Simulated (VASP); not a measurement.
The system is HgF2.

```
Hg F
1.0
     0.00000    2.77818    2.77818
     2.77818    0.00000    2.77818
     2.77818    2.77818    0.00000
Hg F
1 2
Cartesian
  0.0000 0.0000 0.0000
  4.1673 4.1673 4.1673
  1.3891 1.3891 1.3891
```

The cell comes from a database or a generator and needn't be the stable form of this composition.

* Program: VASP 6.6.1
* Task: relaxation of cell and atoms
* Functional: PBE
* Potentials or basis: VASP PAW PBE potentials, release 64 (Hg, F)
* Cutoff: 600 eV
* k mesh: 6 × 6 × 6
* Occupations: gaussian, width 0.1 eV
* Spin: no spin polarisation

At the start: pressure 5.0 GPa; volume 14.30 Å³/atom.

Problem. Where does the relaxation end?

Solution. Over 3 steps the energy falls by 11.0 meV/atom and the volume is 15.04 Å³/atom (+5.2 %); space group Fm-3m (No. 225, to 0.05 Å).

The path:
```csv
step,energy change (eV),largest force (eV/Å),pressure (GPa),volume (Å³)
1,0.0000,0.0000,5.00,42.89
2,-0.0310,0.0000,-1.04,45.72
3,-0.0330,0.0000,-0.01,45.12
```

Final structure:
```cif
data_structure
_symmetry_space_group_name_H-M 'P 1'
_symmetry_Int_Tables_number 1
_cell_length_a 3.9961
_cell_length_b 3.9961
_cell_length_c 3.9961
_cell_angle_alpha 60.000
_cell_angle_beta 60.000
_cell_angle_gamma 60.000
_cell_volume 45.12
loop_
_atom_site_label
_atom_site_type_symbol
_atom_site_fract_x
_atom_site_fract_y
_atom_site_fract_z
_atom_site_occupancy
Hg1 Hg 0.00000 0.00000 0.00000 1
F1 F 0.75000 0.75000 0.75000 1
F2 F 0.25000 0.25000 0.25000 1
```

The PBE cell relaxation behind this (3 atoms in its input) took 32 s (wall time) on one MPI rank of Intel Xeon Platinum 8259CL (Skylake/Cascade Lake). Command: `mpirun -np 1 vasp_std > vasp.out`. The host was shared with other jobs, which can slow a run.
